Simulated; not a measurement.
# CuPt (R-3m): notebook

The runs below take CuPt through band structure, with PBE, LDA, PBEsol.

Program: an electronic-structure code. These are calculated values, not measurements. Logs are shortened: lines on timing, memory, paths and dates and some standing lists are left out, and cuts for length are marked.

## (1) The structure

Symmetry: R-3m, No. 166, trigonal system. Conventional cell: a = 2.725 Å, b = 2.725 Å, c = 12.733 Å, α = 90.00°, β = 90.00°, γ = 120.00°. Pt (site symmetry -3m) is surrounded by 6 Cu at 2.64 Å and 6 Pt at 2.72 Å. Cu (site symmetry -3m) is surrounded by 6 Pt at 2.64 Å and 6 Cu at 2.72 Å.

The cell comes from a database or a generator and needn't be the stable form of this composition.

## (2) Band structure, PBE

Contents of input.yaml:

```yaml
crystal:
  lattice:
    - [1.3622969706, 0.7865225227, 4.24445499]
    - [-1.3622969706, 0.7865225227, 4.24445499]
    - [0.0, -1.5730450454, 4.24445499]
  atoms:
    - { symbol: Pt, position: [0.5, 0.5, 0.5] }
    - { symbol: Cu, position: [0.0, 0.0, 0.0] }
kpoints:
  mp_grid: { grid: [11, 11, 11] }
  band_path:
    path:
      - [0.0, 0.0, 0.0]
      - [0.5, 0.0, 0.0]
      - [0.5, 0.1895588493, -0.1895588493]
    npoints: 10
scf:
  occupations: { method: fermi_dirac, width: 0.05 }
hamiltonian:
  xc: pbe
  pseudopotentials: { kind: all_electron, lapw: { basis_error: 0.001 } }
output:
  forces: true
  stress: true
  eigenvalues: true
```

Potentials or basis: all-electron LAPW, scalar-relativistic.

Run with:

```console
$ dft run input.yaml --threads 1 --pin off --max-ram 3072MiB --backend cpu --events-out ev --progress --plain --runs-dir out
```

What it wrote:

```text
Warning: RAYON_NUM_THREADS=1 ignored (pool sized by the plan → 1); use --threads N
LAPW: plane waves up to 8.688 Å⁻¹, error target 1.0e-3 eV per atom; small_component_spin mean_spin; Cu in spheres of 1.291 Å, 19 of its electrons in bands, Dirac shells []; Pt in spheres of 1.350 Å, 42 of its electrons in bands, Dirac shells [] (how accurate: hamiltonian.pseudopotentials.lapw.basis_error, Limitations)
Engine: dft, x86_64-unknown-linux-gnu
Pseudopotentials: kind: all_electron
Pseudopotential: Pt, LAPW, valence charge 42, lapw/all_electron/scalar/gaussian/Pt, Koelling and Harmon's equation, gaussian nucleus
Pseudopotential: Cu, LAPW, valence charge 19, lapw/all_electron/scalar/gaussian/Cu, Koelling and Harmon's equation, gaussian nucleus
Functional definition: PBE
  parameter kappa = 0.804
  parameter beta = 0.06672455060314922
  exchange = pbe_x(kappa = kappa, mu = beta*pi^2/3)
  correlation = pbe_c(beta = beta)
Crystal: 2 atoms, lattice volume = 27.287 Å³
Basis set: ecut = 287.5986799940753 eV, 299 PW (Γ), FFT grids on a1−a3, a2−a3, a3, exchange–correlation at level 2
Bands: 37, of which v1, the nominal top of the filled ones, is band 31 counted from 1 (30 counted from 0)
Symmetry: 12 space group operations
Space group: R-3m (ITA 166), of the structure as read, at distance tolerance 3.0e-5 Å
k-points: 146 of 1331
Non-local potential: Pt, projectors of the file, none
Non-local potential: Cu, projectors of the file, none
Initial density: superposition of atomic densities (chi_scale 0.1, normalization cell, long waves kept (reshape's long-wave potential 0.00 eV rms))
Initial wavefunctions: plane waves of lowest kinetic energy (no species holds an atomic orbital)
Functional: x = pbe(κ = 0.804, μ = 0.2195149727645171), c = pbe(β = 0.06672455060314922)
iter 1 solved again at ethr=6.62e-4 eV; its pass at ethr=1.00e-1 eV (dr2=4.04e-1 eV) is discarded
SCF iter   1: F=—  HF=-545993.072272 eV  |F-HF|=—  |Δ(HF+E_count)|=         —  Δρ=4.25e-2  dr2=4.05e-1  ethr=6.62e-4  ⟨swp⟩=2.3  Hψ=34559  notcnv=0
preconditioner: auto → Kerker (q_TF=auto, 3.120 Å⁻¹)  [metal: Δε(μ)=0.016 eV  Ē_g=12.403 eV  σ=0.050 eV  W_gap=0.08  n_scr=16 (ndim 8)  ℏωp=32.6 eV  f_vac=0.000  D(μ)=1.47/eV (n_scr^D=16)]
SCF iter   2: F=—  HF=-545994.652434 eV  |F-HF|=—  |Δ(HF+E_count)|=    1.58e0  Δρ=4.15e-2  dr2=1.06e0  ethr=6.62e-4  ⟨swp⟩=3.0  Hψ=17825  notcnv=0
SCF iter   3: F=—  HF=-545992.154338 eV  |F-HF|=—  |Δ(HF+E_count)|=    2.50e0  Δρ=1.53e-2  dr2=1.11e-1  ethr=6.62e-4  ⟨swp⟩=2.3  Hψ=15914  notcnv=0
SCF iter   4: F=—  HF=-545991.979006 eV  |F-HF|=—  |Δ(HF+E_count)|=   1.75e-1  Δρ=1.26e-2  dr2=7.43e-2  ethr=1.83e-4  ⟨swp⟩=2.0  Hψ=16586  notcnv=0
iter 5 solved again at ethr=8.22e-6 eV; its pass at ethr=1.22e-4 eV (dr2=5.02e-3 eV) is discarded
SCF iter   5: F=—  HF=-545991.934732 eV  |F-HF|=—  |Δ(HF+E_count)|=         —  Δρ=4.56e-3  dr2=5.02e-3  ethr=8.22e-6  ⟨swp⟩=2.0  Hψ=26597  notcnv=0
the basis was enlarged: its passes take 246.3 KiB over the memory plan, 1 of 1 planned eigensolver slots
SCF iter   6: F=—  HF=-545991.933032 eV  |F-HF|=—  |Δ(HF+E_count)|=   1.70e-3  Δρ=2.56e-3  dr2=1.63e-3  ethr=8.22e-6  ⟨swp⟩=2.0  Hψ=15686  notcnv=0
SCF iter   7: F=—  HF=-545991.932785 eV  |F-HF|=—  |Δ(HF+E_count)|=   2.46e-4  Δρ=7.24e-4  dr2=1.36e-4  ethr=2.68e-6  ⟨swp⟩=2.0  Hψ=15684  notcnv=0
SCF iter   8: F=—  HF=-545991.932990 eV  |F-HF|=—  |Δ(HF+E_count)|=   2.05e-4  Δρ=7.87e-4  dr2=4.16e-4  ethr=2.23e-7  ⟨swp⟩=2.2  Hψ=15720  notcnv=0
SCF iter   9: F=—  HF=-545991.932687 eV  |F-HF|=—  |Δ(HF+E_count)|=   3.03e-4  Δρ=1.60e-4  dr2=1.81e-5  ethr=2.23e-7  ⟨swp⟩=2.0  Hψ=15687  notcnv=0
SCF iter  10: F=—  HF=-545991.932676 eV  |F-HF|=—  |Δ(HF+E_count)|=   1.08e-5  Δρ=3.54e-5  dr2=8.12e-7  ethr=2.97e-8  ⟨swp⟩=2.0  Hψ=15687  notcnv=0
SCF iter  11: F=-545991.932676 eV  HF=-545991.932676 eV  |F-HF|=6.40e-8  |Δ(HF+E_count)|=   1.58e-7  Δρ=1.28e-5  dr2=8.64e-8  ethr=1.33e-9  ⟨swp⟩=2.0  Hψ=15687  notcnv=0
SCF 1 converged in 11 iterations: F = -545991.932676 eV  dr2 = 8.64e-8
NSCF: frozen V_eff on 21 k-points
SCF converged after 11 iterations
Free energy (F): -545991.932676 eV
Harris-Foulkes:  -545991.932676 eV  (|F-HF|=6.40e-8)
Internal energy: -545991.923230 eV  (E = F + TS)
E sigma→0 (E₀):  -545991.927953 eV
Entropy (-TS):   -0.009446 eV (-4.723 meV/atom)
Fermi energy:    22.822629 eV
--- Per-component energies (eV) ---
  E_band       = -3785.180894
  E_kinetic    = 614700.007048
  E_xc         = -11535.334125
  E_electrostatic = -1149156.596153  (all electrons and nuclei)
  E_smearing   = -0.009446  (= −TS)
  E_closure    = 0.000000  (closes the sum)
  E_atoms      = -545981.750288  (free atoms, spherical and without spin; not in F)
  Σ components = -545991.932676   (vs F -545991.932676, Δ=0.00e0)
  Basis errors (estimates in eV, not in F): energy 2.5e-4 per atom: plane waves 2.1e-4 (1.1e-4 summed), levels above the bands 2.3e-138, relativity 3.9e-8, radial functions 4.6e-5, core shells 2.3e-7; eigenvalues (radial functions only) 1.5e-6; not estimated: angular momenta, meshes, grids; target (lapw.basis_error) 1.0e-3; muffin-tin radii Cu 1.291 Å, Pt 1.350 Å
--- Forces (eV/Å), atoms counted from 1 ---
  atom   1  Pt     0.00000000     0.00000000    -0.00000000
  atom   2  Cu    -0.00000000     0.00000000    -0.00000000
  max |Σ_I F_I| component: 1.79e-30 eV/Å
--- Stress (GPa, compression-positive) ---
        5.471575      -0.000000       0.000000
       -0.000000       5.471575      -0.000000
        0.000000       0.000000       5.744996
  P = ⅓ Tr σ = 5.5627 GPa (55.627 kbar)
--- Band table (eV; the first three rows and the last of 146) ---
  k-point 0: bands = ["-280.1925", "-280.1925", "-280.1450", "-280.1278", "-280.1278", "-89.2058", "-75.3929", "-46.6234", "-46.5531", "-46.5531", "-43.9454", "-43.9387", "-43.8789", "-43.8789", "-43.8705", "-43.8669", "-43.8669", "-29.5222", "-29.4557", "-29.4557", "13.2672", "16.7335", "19.2898", "19.2898", "20.1311", "20.1311", "20.3349", "21.1874", "21.1874", "22.5894", "22.5894", "22.8363", "28.8282", "38.2954", "41.4178", "41.4679", "41.4679"]
  k-point 1: bands = ["-280.1925", "-280.1925", "-280.1450", "-280.1278", "-280.1278", "-89.2055", "-75.3906", "-46.6230", "-46.5561", "-46.5539", "-43.9452", "-43.9390", "-43.8790", "-43.8789", "-43.8704", "-43.8670", "-43.8669", "-29.5178", "-29.4912", "-29.4644", "13.5654", "16.9423", "19.1351", "19.4910", "19.9882", "20.1888", "20.3845", "21.0873", "21.2225", "21.3922", "22.5039", "24.2908", "28.9105", "38.5892", "39.8136", "41.0737", "41.2810"]
  k-point 2: bands = ["-280.1925", "-280.1925", "-280.1450", "-280.1278", "-280.1278", "-89.2048", "-75.3845", "-46.6220", "-46.5642", "-46.5560", "-43.9446", "-43.9398", "-43.8790", "-43.8787", "-43.8702", "-43.8674", "-43.8670", "-29.5858", "-29.5059", "-29.4876", "14.4008", "17.4646", "18.8293", "19.4788", "19.9872", "20.3814", "20.4615", "20.5382", "20.9999", "21.3708", "22.2743", "25.8097", "29.3220", "36.1220", "39.6236", "40.1879", "40.7802"]
  k-point 145: bands = ["-280.1925", "-280.1925", "-280.1450", "-280.1278", "-280.1278", "-89.2055", "-75.3906", "-46.6227", "-46.5561", "-46.5538", "-43.9452", "-43.9390", "-43.8790", "-43.8789", "-43.8704", "-43.8670", "-43.8669", "-29.5201", "-29.4913", "-29.4645", "14.9355", "16.6581", "19.0796", "19.2820", "19.7920", "20.1145", "20.5066", "20.5840", "20.9136", "21.0343", "21.9205", "22.1396", "35.7524", "38.3036", "39.0576", "40.9373", "41.5534"]
```

Wall time 79 s (1 thread of Intel Xeon at 2.70GHz, shared host); peak memory 0.67 GiB.

What came out:

- Free energy: -545991.9327 eV
- Pressure: 5.6 GPa
- Band gap along the path: none (metal or under the smearing width)

Levels at the corners of the path, in eV from the Fermi level:
```
point  band 28  band 29  band 30  band 31  band 32  band 33
    Γ    -1.64    -1.64    -0.23    -0.23     0.01     6.01
    L    -1.80    -1.31     0.64     1.05     3.52     6.56
   B1    -1.67    -1.10    -0.44     3.83     4.42     5.98
```

Caveat: spin-orbit coupling is left out, which moves the levels of the heavy elements.

## (3) Band structure, LDA

input.yaml, as its differences from that of step 2:

```diff
@@ -19,3 +19,3 @@
 hamiltonian:
-  xc: pbe
+  xc: lda
   pseudopotentials: { kind: all_electron, lapw: { basis_error: 0.001 } }
```

Potentials or basis: all-electron LAPW, scalar-relativistic.

Run with:

```console
$ dft run input.yaml --threads 1 --pin off --max-ram 3072MiB --backend cpu --events-out ev --progress --plain --runs-dir out
```

It took 62 s on 1 thread of Intel Xeon at 2.70GHz, shared host; peak memory 0.67 GiB.

The run converged. Its results:

* Free energy: -545644.6781 eV
* Pressure: -9.6 GPa
* Band gap along the path: none (metal or under the smearing width)

Stress tensor (GPa, compression positive):
```
-9.48  0.00  0.00
 0.00 -9.48  0.00
 0.00  0.00 -9.80
```

Levels at the corners of the path, in eV from the Fermi level:
| point | band 26 | band 27 | band 28 | band 29 | band 30 | band 31 | band 32 | band 33 | band 34 | band 35 |
| --- | --- | --- | --- | --- | --- | --- | --- | --- | --- | --- |
| Γ | -2.72 | -2.52 | -1.66 | -1.66 | -0.22 | -0.22 | 0.01 | 5.96 | 15.52 | 18.52 |
| L | -2.57 | -2.07 | -1.78 | -1.33 | 0.65 | 1.03 | 3.51 | 6.52 | 8.82 | 12.05 |
| B1 | -2.56 | -1.80 | -1.68 | -1.12 | -0.44 | 3.83 | 4.37 | 5.92 | 5.96 | 10.73 |

Caveat: spin-orbit coupling is left out, which moves the levels of the heavy elements.

## (4) Band structure, PBEsol

input.yaml, as its differences from that of step 3:

```diff
@@ -19,3 +19,3 @@
 hamiltonian:
-  xc: lda
+  xc: pbesol
   pseudopotentials: { kind: all_electron, lapw: { basis_error: 0.001 } }
```

Potentials or basis: all-electron LAPW, scalar-relativistic.

Run with:

```console
$ dft run input.yaml --threads 1 --pin off --max-ram 3072MiB --backend cpu --events-out ev --progress --plain --runs-dir out
```

What it wrote:

```text
Warning: RAYON_NUM_THREADS=1 ignored (pool sized by the plan → 1); use --threads N
LAPW: plane waves up to 8.688 Å⁻¹, error target 1.0e-3 eV per atom; small_component_spin mean_spin; Cu in spheres of 1.291 Å, 19 of its electrons in bands, Dirac shells []; Pt in spheres of 1.350 Å, 42 of its electrons in bands, Dirac shells [] (how accurate: hamiltonian.pseudopotentials.lapw.basis_error, Limitations)
[... 4 set-up lines as earlier in the session ...]
Functional definition: PBEsol
  exchange = pbesol_x
  correlation = pbesol_c
Crystal: 2 atoms, lattice volume = 27.287 Å³
Basis set: ecut = 287.59436141675945 eV, 299 PW (Γ), FFT grids on a1−a3, a2−a3, a3, exchange–correlation at level 2
Bands: 37, of which v1, the nominal top of the filled ones, is band 31 counted from 1 (30 counted from 0)
[... 2 set-up lines as earlier in the session ...]
k-points: 146 of 1331
[... 4 set-up lines as earlier in the session ...]
Functional: x = pbesol(κ = 0.804, μ = 0.12345679012345678), c = pbesol(β = 0.046)
iter 1 solved again at ethr=6.86e-4 eV; its pass at ethr=1.00e-1 eV (dr2=4.19e-1 eV) is discarded
SCF iter   1: F=—  HF=-545817.650529 eV  |F-HF|=—  |Δ(HF+E_count)|=         —  Δρ=4.44e-2  dr2=4.19e-1  ethr=6.86e-4  ⟨swp⟩=2.3  Hψ=34545  notcnv=0
preconditioner: auto → Kerker (q_TF=auto, 3.120 Å⁻¹)  [metal: Δε(μ)=0.001 eV  Ē_g=12.346 eV  σ=0.050 eV  W_gap=0.01  n_scr=16 (ndim 8)  ℏωp=32.6 eV  f_vac=0.000  D(μ)=1.57/eV (n_scr^D=16)]
SCF iter   2: F=—  HF=-545819.386242 eV  |F-HF|=—  |Δ(HF+E_count)|=    1.74e0  Δρ=4.33e-2  dr2=1.16e0  ethr=6.86e-4  ⟨swp⟩=3.0  Hψ=17843  notcnv=0
SCF iter   3: F=—  HF=-545816.602128 eV  |F-HF|=—  |Δ(HF+E_count)|=    2.78e0  Δρ=1.62e-2  dr2=1.31e-1  ethr=6.86e-4  ⟨swp⟩=2.4  Hψ=15914  notcnv=0
SCF iter   4: F=—  HF=-545816.405336 eV  |F-HF|=—  |Δ(HF+E_count)|=   1.97e-1  Δρ=1.30e-2  dr2=7.80e-2  ethr=2.15e-4  ⟨swp⟩=2.0  Hψ=16523  notcnv=0
iter 5 solved again at ethr=8.84e-6 eV; its pass at ethr=1.28e-4 eV (dr2=5.39e-3 eV) is discarded
SCF iter   5: F=—  HF=-545816.355828 eV  |F-HF|=—  |Δ(HF+E_count)|=         —  Δρ=4.78e-3  dr2=5.39e-3  ethr=8.84e-6  ⟨swp⟩=2.0  Hψ=26624  notcnv=0
the basis was enlarged: its passes take 244.4 KiB over the memory plan, 1 of 1 planned eigensolver slots
SCF iter   6: F=—  HF=-545816.353251 eV  |F-HF|=—  |Δ(HF+E_count)|=   2.58e-3  Δρ=2.61e-3  dr2=1.75e-3  ethr=8.84e-6  ⟨swp⟩=2.0  Hψ=15687  notcnv=0
SCF iter   7: F=—  HF=-545816.353393 eV  |F-HF|=—  |Δ(HF+E_count)|=   1.42e-4  Δρ=9.76e-4  dr2=3.19e-4  ethr=2.87e-6  ⟨swp⟩=2.0  Hψ=15685  notcnv=0
SCF iter   8: F=—  HF=-545816.353268 eV  |F-HF|=—  |Δ(HF+E_count)|=   1.25e-4  Δρ=6.46e-4  dr2=2.71e-4  ethr=5.23e-7  ⟨swp⟩=2.0  Hψ=15687  notcnv=0
SCF iter   9: F=—  HF=-545816.353118 eV  |F-HF|=—  |Δ(HF+E_count)|=   1.50e-4  Δρ=3.47e-4  dr2=7.64e-5  ethr=4.44e-7  ⟨swp⟩=2.0  Hψ=15651  notcnv=0
SCF iter  10: F=—  HF=-545816.353061 eV  |F-HF|=—  |Δ(HF+E_count)|=   5.67e-5  Δρ=1.10e-4  dr2=8.50e-6  ethr=1.25e-7  ⟨swp⟩=2.0  Hψ=15656  notcnv=0
SCF iter  11: F=—  HF=-545816.353056 eV  |F-HF|=—  |Δ(HF+E_count)|=   5.10e-6  Δρ=1.79e-5  dr2=2.10e-7  ethr=1.39e-8  ⟨swp⟩=2.0  Hψ=15687  notcnv=0
SCF iter  12: F=-545816.353056 eV  HF=-545816.353056 eV  |F-HF|=8.99e-8  |Δ(HF+E_count)|=   5.53e-8  Δρ=8.06e-6  dr2=4.48e-8  ethr=3.45e-10  ⟨swp⟩=2.0  Hψ=15687  notcnv=0
SCF 1 converged in 12 iterations: F = -545816.353056 eV  dr2 = 4.48e-8
NSCF: frozen V_eff on 21 k-points
SCF converged after 12 iterations
Free energy (F): -545816.353056 eV
Harris-Foulkes:  -545816.353056 eV  (|F-HF|=8.99e-8)
Internal energy: -545816.343500 eV  (E = F + TS)
E sigma→0 (E₀):  -545816.348278 eV
Entropy (-TS):   -0.009556 eV (-4.778 meV/atom)
Fermi energy:    22.637086 eV
--- Per-component energies (eV) ---
  E_band       = -3794.172103
  E_kinetic    = 614442.879831
  E_xc         = -11357.138211
  E_electrostatic = -1148902.085120  (all electrons and nuclei)
  E_smearing   = -0.009556  (= −TS)
  E_closure    = 0.000000  (closes the sum)
  E_atoms      = -545804.741599  (free atoms, spherical and without spin; not in F)
  Σ components = -545816.353056   (vs F -545816.353056, Δ=0.00e0)
  Basis errors (estimates in eV, not in F): energy 2.6e-4 per atom: plane waves 2.0e-4 (1.0e-4 summed), levels above the bands 6.3e-138, relativity 3.7e-8, radial functions 5.2e-5, core shells 2.4e-7; eigenvalues (radial functions only) 1.5e-6; not estimated: angular momenta, meshes, grids; target (lapw.basis_error) 1.0e-3; muffin-tin radii Cu 1.291 Å, Pt 1.350 Å
--- Forces (eV/Å), atoms counted from 1 ---
  atom   1  Pt     0.00000000     0.00000000     0.00000000
  atom   2  Cu    -0.00000000     0.00000000    -0.00000000
  max |Σ_I F_I| component: 1.74e-30 eV/Å
--- Stress (GPa, compression-positive) ---
       -4.051572      -0.000000       0.000000
       -0.000000      -4.051572      -0.000000
        0.000000      -0.000000      -3.607600
  P = ⅓ Tr σ = -3.9036 GPa (-39.036 kbar)
--- Band table (eV; the first three rows and the last of 146) ---
  k-point 0: bands = ["-280.2196", "-280.2196", "-280.1719", "-280.1543", "-280.1543", "-89.0672", "-75.6178", "-46.6384", "-46.5654", "-46.5654", "-44.1849", "-44.1781", "-44.1180", "-44.1180", "-44.1100", "-44.1061", "-44.1061", "-29.7026", "-29.6380", "-29.6380", "13.0283", "16.5255", "19.0952", "19.0952", "19.9480", "19.9480", "20.1494", "21.0110", "21.0110", "22.4174", "22.4174", "22.5998", "28.6227", "38.0633", "41.2012", "41.2269", "41.2269"]
  k-point 1: bands = ["-280.2196", "-280.2196", "-280.1719", "-280.1543", "-280.1543", "-89.0669", "-75.6155", "-46.6380", "-46.5684", "-46.5661", "-44.1848", "-44.1784", "-44.1180", "-44.1179", "-44.1099", "-44.1062", "-44.1061", "-29.6982", "-29.6736", "-29.6467", "13.3268", "16.7347", "18.9396", "19.2970", "19.8036", "20.0061", "20.1992", "20.9063", "21.0460", "21.1974", "22.3312", "24.0822", "28.7036", "38.3604", "39.5787", "40.8352", "41.0632"]
  k-point 2: bands = ["-280.2196", "-280.2196", "-280.1719", "-280.1543", "-280.1543", "-89.0662", "-75.6094", "-46.6370", "-46.5767", "-46.5683", "-44.1842", "-44.1793", "-44.1180", "-44.1177", "-44.1097", "-44.1066", "-44.1062", "-29.7684", "-29.6863", "-29.6700", "14.1634", "17.2587", "18.6310", "19.2884", "19.7952", "20.2003", "20.2731", "20.3465", "20.8230", "21.1935", "22.0999", "25.6006", "29.1109", "35.8963", "39.3974", "39.9536", "40.5628"]
  k-point 145: bands = ["-280.2196", "-280.2196", "-280.1719", "-280.1543", "-280.1543", "-89.0669", "-75.6155", "-46.6376", "-46.5684", "-46.5661", "-44.1848", "-44.1784", "-44.1180", "-44.1179", "-44.1099", "-44.1062", "-44.1061", "-29.7006", "-29.6737", "-29.6468", "14.6932", "16.4335", "18.8833", "19.0860", "19.5983", "19.9262", "20.3277", "20.4044", "20.7316", "20.8504", "21.7479", "21.9640", "35.5293", "38.0740", "38.8296", "40.7109", "41.3213"]
```

It took 84 s on 1 thread of Intel Xeon at 2.70GHz, shared host; peak memory 0.67 GiB.

What came out:

```yaml
Free_energy: -545816.3531 eV
Pressure: -3.9 GPa
Band_gap_along_the_path: none (metal or under the smearing width)
```

Levels at the corners of the path, in eV from the Fermi level:
| point | band 27 | band 28 | band 29 | band 30 | band 31 | band 32 | band 33 | band 34 |
| --- | --- | --- | --- | --- | --- | --- | --- | --- |
| Γ | -2.49 | -1.63 | -1.63 | -0.22 | -0.22 | -0.04 | 5.99 | 15.43 |
| L | -2.03 | -1.79 | -1.29 | 0.65 | 1.03 | 3.50 | 6.52 | 8.83 |
| B1 | -1.77 | -1.66 | -1.09 | -0.43 | 3.81 | 4.38 | 5.95 | 5.96 |

Caveat: spin-orbit coupling is left out, which moves the levels of the heavy elements.

## (5) Summary

| level | pressure (GPa) |
| --- | --- |
| PBE | 5.6 |
| LDA | -9.6 |
| PBEsol | -3.9 |

Alike in all rows: task band structure; potentials or basis all-electron LAPW, scalar-relativistic; no spin polarisation; cell as given; k mesh 11 × 11 × 11; cutoff (eV) 288; smearing fermi-dirac 0.05 eV; basis error allowed 0.001 eV/atom.

The pressure there spans -9.6 GPa (LDA) to 5.6 GPa (PBE); a positive pressure means that this level wants a larger cell, a negative one a smaller.

Caveats: spin-orbit coupling is left out, which moves the levels of the heavy elements.

Compare energies only between runs with the same functional and basis.
